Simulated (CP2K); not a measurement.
BiO:

```xyz
2
Lattice="3.8835 0.0000 0.0000 1.8237 3.4287 0.0000 1.8237 1.0956 3.2489" Properties=species:S:1:pos:R:3 pbc="T T T"
Bi    0.0548    0.0329    0.0236
O     2.0163    1.2113    0.8698
```

The cell comes from a database or a generator and needn't be the stable form of this composition.

Base run:

* Program: CP2K 2026.2
* Functional: PBEsol
* Potentials or basis: POTENTIAL_UZH Bi GTH-PBE-q5, O GTH-PBE-q6; TZVP-MOLOPT-PBE-GTH basis
* Density cutoff: 8163 eV
* k mesh: 8 × 8 × 8
* Occupations: fermi-dirac, width 0.05 eV
* Spin: no spin polarisation

Its results: band gap on the k mesh none (metal or under the smearing width); pressure 0.2 GPa; largest force 0.059 eV/Å.

Question: The run is repeated on the same cell with these changes: functional from PBEsol to PBE. What comes out?

Answer: Band gap on the k mesh none (metal or under the smearing width); pressure 1.9 GPa; largest force 0.023 eV/Å.

PBE binds less tightly than PBEsol, so the same cell stands under more pressure.

Caveats: spin-orbit coupling is left out, which moves the levels of the heavy elements; the basis of atomic orbitals isn't converged, which shifts pressures, moduli and gaps; an odd number of electrons without spin polarisation forces a metal; a magnetic or distorted state may lie lower; the potentials were made for another functional, which shifts forces and pressure (some runs).

Wall-clock times with 2 atoms in the input: PBE band structure, 36 s; PBEsol single point, 36 s. They ran on one thread of Arm Neoverse V2. Launch command of the longer: `OMP_NUM_THREADS=1 cp2k.psmp -i bio_scf.inp -o bio_scf.out`. The times give a sense of scale, and aren't a controlled comparison. The hosts were shared with other jobs.
